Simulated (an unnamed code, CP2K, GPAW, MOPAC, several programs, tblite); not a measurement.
**Many methods on one cell: InBi₂S₄Cl (C2/m)**

InBi₂S₄Cl (C2/m) from a database of computed structures, relaxed with r2SCAN+rVV10 in the unnamed code, was computed with several methods. The symmetry is C2/m (No. 12, monoclinic); a = 12.381 Å, b = 3.907 Å, c = 8.469 Å, β = 115.0° in the conventional setting, 23.21 Å³ an atom. Around In lie 6 S at 2.59–2.65 Å; around Bi lie 6 S at 2.68–3.25 Å and 2 Cl at 3.12 Å; around S lie 1 In at 2.59 Å and 3 Bi at 2.68–3.25 Å; around S lie 2 In at 2.65 Å and 3 Bi at 2.71–3.14 Å; around Cl lie 4 Bi at 3.12 Å. Spin-unpolarised throughout; all numbers are computed.

```cif
data_structure
_symmetry_space_group_name_H-M 'P 1'
_symmetry_Int_Tables_number 1
_cell_length_a 6.4916
_cell_length_b 6.4916
_cell_length_c 8.4693
_cell_angle_alpha 113.761
_cell_angle_beta 113.761
_cell_angle_gamma 35.030
_cell_volume 185.68
loop_
_atom_site_label
_atom_site_type_symbol
_atom_site_fract_x
_atom_site_fract_y
_atom_site_fract_z
_atom_site_occupancy
In1 In 0.00000 0.00000 0.00000 1
Bi1 Bi 0.79650 0.79650 0.27673 1
Bi2 Bi 0.20350 0.20350 0.72327 1
S1 S 0.16224 0.16224 0.31803 1
S2 S 0.37487 0.37487 0.05482 1
S3 S 0.83776 0.83776 0.68197 1
S4 S 0.62513 0.62513 0.94518 1
Cl1 Cl 0.50000 0.50000 0.50000 1
```

Gaps and times are for a single point on this cell; volume and bulk modulus come from each method's own relaxation or energy curve at fixed shape, which is too stiff where a cell has free coordinates or axes. Times are rough, from shared hosts (Arm Neoverse V2), and each method has its own mesh and cell size. A double dagger marks a value from a curve with shape and coordinates held. PM6 (MOPAC), PM7 (MOPAC), GFN2-xTB (tblite) treat a cluster of cells at its zone centre, which samples few k points: where these miss a band edge, the gap comes out too large for that reason alone. Gaps from k meshes are read at a limited set of points (mesh, symmetry points, PBE's band edges), so each method's own least gap may be somewhat smaller. xTB and the PM methods were fitted mostly to molecules, and can miss a solid's gap by electronvolts. Minimal bases can be far off for gaps. Curves at held shape can't give the bulk modulus of a layered or molecular crystal, so none is listed. GLLB-SC's gap includes the derivative discontinuity. d marks a direct gap, i an indirect one (no mark: not told apart), a dash a value that wasn't computed or didn't pass its checks.

```csv
method,kind,gap (eV),own volume (Å³/atom),bulk modulus (GPa),atoms computed,processor time
"light PBE (260 eV, its own mesh)",light plane-wave,1.58 i,–,–,8,4.6 s
GFN2-xTB (tblite),tight binding,1.66,21.16‡,–,96,–
PBE/SZV (CP2K),small basis,1.42 i,24.89‡,–,8,–
PM7 (MOPAC),semi-empirical,3.95,22.38‡,–,96,–
PM6 (MOPAC),semi-empirical,3.93,–,–,96,–
PBE,semilocal,1.56 i,–,–,8,33 s
PBE/DZVP (CP2K),small basis,1.50 i,24.31‡,–,8,–
r2SCAN,semilocal,1.95 i,–,–,8,82 s
GLLB-SC (GPAW),model potential,2.85,–,–,8,–
```

Against r2SCAN (1.95 eV) the nearest gap at the points sampled is that of GFN2-xTB (tblite) (-0.29 eV) and the farthest that of PM7 (MOPAC) (+2.00 eV). r2SCAN is only a yardstick of convenience: semilocal gaps usually lie below measured ones, which GLLB-SC and hybrids aim to mend.

Runs without a result: GFN1-xTB (tblite) (single point).

Spin-orbit coupling is left out; in compounds of Pb, Bi, Tl or Hg it can lower a gap by up to about 1 eV, split its edges or invert the bands.
